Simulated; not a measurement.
Crystal: LaNiO3.

```xyz
5
Lattice="3.8570 0.0000 0.0000 0.0000 3.8570 0.0000 0.0000 0.0000 3.8570" Properties=species:S:1:pos:R:3 pbc="T T T"
La    1.9285    1.9285    1.9285
Ni    0.0000    0.0000    0.0000
O     0.0000    0.0000    1.9285
O     0.0000    1.9285    0.0000
O     1.9285    0.0000    0.0000
```

Measurements of this composition are mostly on another form, of space group No. 167.

```yaml
Program: an electronic-structure code
Task: single point
Functional: PBE
Potentials_or_basis: built-in PAW
Cutoff: "420 eV (not typed: the program's choice for these potentials)"
k_mesh: 7 × 7 × 7
Occupations: fermi-dirac, width 0.05 eV
Spin: collinear spin, ferromagnetic start
Starting_moments: "[0.0, 1.0, 0.0, 0.0, 0.0] μB"
```

On this cell: pressure -3.0 GPa; largest force zero by symmetry; net moment 0.00 μB per cell; band gap on the k mesh none (metal or under the smearing width).

The same run follows on a disturbed copy (atoms moved at random, drawn with an rms of 0.05 Å):

```xyz
5
Lattice="3.8570 0.0000 0.0000 0.0000 3.8570 0.0000 0.0000 0.0000 3.8570" Properties=species:S:1:pos:R:3 pbc="T T T"
La    1.8964    1.9648    1.9111
Ni   -0.0038   -0.0133   -0.0355
O    -0.0167    0.0244    1.9343
O     0.0245    1.9059   -0.0296
O     1.9079   -0.0324    0.0273
```

What does the disturbed cell give?

The energy (extrapolated to zero smearing) moves by +3.6 meV/atom; pressure -2.7 GPa; largest force 0.499 eV/Å; net moment 0.00 μB per cell; band gap on the k mesh none (metal or under the smearing width).

Forces on the atoms (eV/Å):
```
La   0.047 -0.141 -0.030
Ni  -0.217  0.026  0.448
O   -0.036 -0.076 -0.448
O   -0.056  0.234  0.034
O    0.263 -0.042 -0.004
```

Stress tensor (GPa, compression positive):
```
-3.00 -0.01  0.01
-0.01 -2.69 -0.05
 0.01 -0.05 -2.41
```

Caveats: semilocal functionals often make such compounds metallic where correlation or magnetic order opens a gap, which also shifts bond lengths; the starting moments weren't kept.

Time and hardware: of two timed runs behind this (PBE single point; inputs of 5 atoms), the shorter needed 9.4 s of wall time and the longer 2.3 min, on 2 threads of Arm Neoverse V1. Launch command: `dft run input.yaml --threads 2 --pin off --max-ram 5120MiB --backend cpu --events-out ev --progress --plain --runs-dir out`. The hosts were shared, and the program was a development build.
